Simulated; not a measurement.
Structure: SrAlSiH (P3m1) from a database of computed structures, at its r2SCAN minimum. Space group P3m1 (No. 156), trigonal; conventional cell a = 4.219 Å, c = 4.967 Å, 19.14 Å³ an atom. Sr is surrounded by 3 H at 2.50 Å and 6 Si at 3.30–3.67 Å; Al is surrounded by 1 H at 1.74 Å and 3 Si at 2.48 Å; Si is surrounded by 3 Al at 2.48 Å and 6 Sr at 3.30–3.67 Å; H is surrounded by 1 Al at 1.74 Å and 3 Sr at 2.50 Å.

3 runs of a PAW code on this cell differ in the functional (and in the settings that go with it). Levels are in eV from each run's valence top; v1 is the last filled band, c1 the first empty one.

Run A, mean stress -3.1 GPa (compression positive):
```
point     v4     v3     v2     v1    c1    c2
    Γ  -4.40  -1.43  -0.64  -0.64  1.49  2.95
    M  -6.28  -3.16  -1.47  -0.69  0.57  2.12
    K  -6.26  -3.62  -2.64  -0.73  1.03  2.64
    A  -5.91  -0.25  -0.25   0.00  1.75  1.75
```

Run B, mean stress 0.0 GPa (compression positive):
```
point     v4     v3     v2     v1    c1    c2
    Γ  -4.60  -1.34  -0.55  -0.55  1.98  3.30
    M  -6.48  -3.29  -1.49  -0.60  0.89  2.67
    K  -6.49  -3.64  -2.77  -0.67  1.42  3.16
    A  -6.09  -0.20  -0.20   0.00  2.14  2.14
```

Run C, mean stress -0.2 GPa (compression positive):
```
point     v4     v3     v2     v1    c1    c2
    Γ  -4.93  -1.46  -0.56  -0.56  2.25  3.74
    M  -6.95  -3.49  -1.55  -0.59  1.13  2.95
    K  -6.95  -3.86  -2.93  -0.66  1.71  3.44
    A  -6.59  -0.18  -0.18  -0.01  2.53  2.53
```

**Question.** Match the runs to LDA, r2SCAN, HSE06.

**Answer.** A is LDA, B is r2SCAN, C is HSE06. In order of the gap: LDA 0.56, r2SCAN 0.89, HSE06 1.13 eV.

Calculated for a static, non-magnetic cell.

The program warns that its thresholds are loose for a hybrid's stress.

The meshes of the hybrids are coarse, so their gaps aren't converged to the digits shown.

Time and hardware: 6 timed runs behind this (inputs of 4 atoms) needed 8.7 to 84 s of wall time each (median 15 s), on 2 threads of Arm Neoverse V1. For example: LDA single point, 8.7 s; r2SCAN single point, 19 s; r2SCAN relaxation, 28 s; HSE06 single point, 84 s. Launch command: `dft run input.yaml --threads 2 --pin off --max-ram 2211MiB --backend cpu --events-out ev --progress --plain --runs-dir out`. This isn't a like-for-like benchmark. The hosts were shared, so the times are rough. The program was a development build.
